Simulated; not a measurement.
(101) slab cut from the bulk of ZrO2, 15 Å of vacuum:

```xyz
24
Lattice="3.6015 0.0000 0.0000 0.0000 6.3485 0.0000 0.0000 0.0000 25.6962" Properties=species:S:1:pos:R:3 pbc="T T T"
O     1.8007    3.3486    7.5000
O     0.0000    6.0645    7.8157
Zr    0.0000    2.0431    8.3993
Zr    1.8007    5.2173    8.3993
O     1.8007    1.1959    8.9829
O     0.0000    3.9118    9.2986
O     1.8007    5.3917   10.4659
O     0.0000    1.7591   10.7816
Zr    0.0000    4.0861   11.3652
Zr    1.8007    0.9119   11.3652
O     1.8007    3.2389   11.9488
O     0.0000    5.9549   12.2645
O     1.8007    1.0862   13.4317
O     0.0000    3.8022   13.7474
Zr    0.0000    6.1292   14.3310
Zr    1.8007    2.9550   14.3310
O     1.8007    5.2820   14.9147
O     0.0000    1.6494   15.2304
O     1.8007    3.1293   16.3976
O     0.0000    5.8452   16.7133
Zr    0.0000    1.8238   17.2969
Zr    1.8007    4.9980   17.2969
O     1.8007    0.9766   17.8805
O     0.0000    3.6925   18.1962
```

These are results of DFT r2SCAN, scalar-relativistic, plane waves, PAW, not measurements. Settings: cutoff 500 eV, Γ-centred mesh 7×4×1 on the computed 24-atom cell, Gaussian smearing of 0.05 eV; no spin polarisation. A dipole correction removes the field between periodic images along c.

This base run converges in 9 iterations with a largest force of 1.462 eV/Å.

One setting at a time is then changed, some of them on purpose to poor values; changes count from the base run, energies are extrapolated to zero smearing, γ keeps the base's bulk energy, atoms stay where they are, and risky runs are capped at 50 to 100 iterations.

(1) What happens with vacuum of 7 Å?

(2) What happens with vacuum of 5 Å?

(3) What happens with cutoff 700 eV?

(4) What happens with occupations cold 0.2 eV?

(5) What happens with no dipole correction, vacuum of 5 Å?

In some of the runs (vacuum 7, vacuum 5, vacuum 3, cutoff 120) charge leaks into the vacuum, so their work functions can be off.

Answers

(1) It converges in 9 iterations; ΔE (meV/atom) 0.0, Δγ (J/m²) 0.000, largest force (eV/Å) 1.465, largest change of a force (eV/Å) 0.004.

(2) It converges in 9 iterations; ΔE (meV/atom) +0.2, Δγ (J/m²) +0.001, largest force (eV/Å) 1.488, largest change of a force (eV/Å) 0.029.

(3) It converges in 9 iterations; ΔE (meV/atom) -3.9, largest force (eV/Å) 1.463, largest change of a force (eV/Å) 0.002.

(4) It converges in 9 iterations; ΔE (meV/atom) 0.0, Δγ (J/m²) 0.000, largest force (eV/Å) 1.462, largest change of a force (eV/Å) 0.000.

(5) It converges in 9 iterations; ΔE (meV/atom) +0.2, Δγ (J/m²) +0.001, largest force (eV/Å) 1.488, largest change of a force (eV/Å) 0.029.

The reference crystal is a form of ZrO2, which isn't its usual structure.

Cost: 9 runs of about 16 core-minutes in all, on Intel Xeon 6975P-C (Granite Rapids) (shared hosts).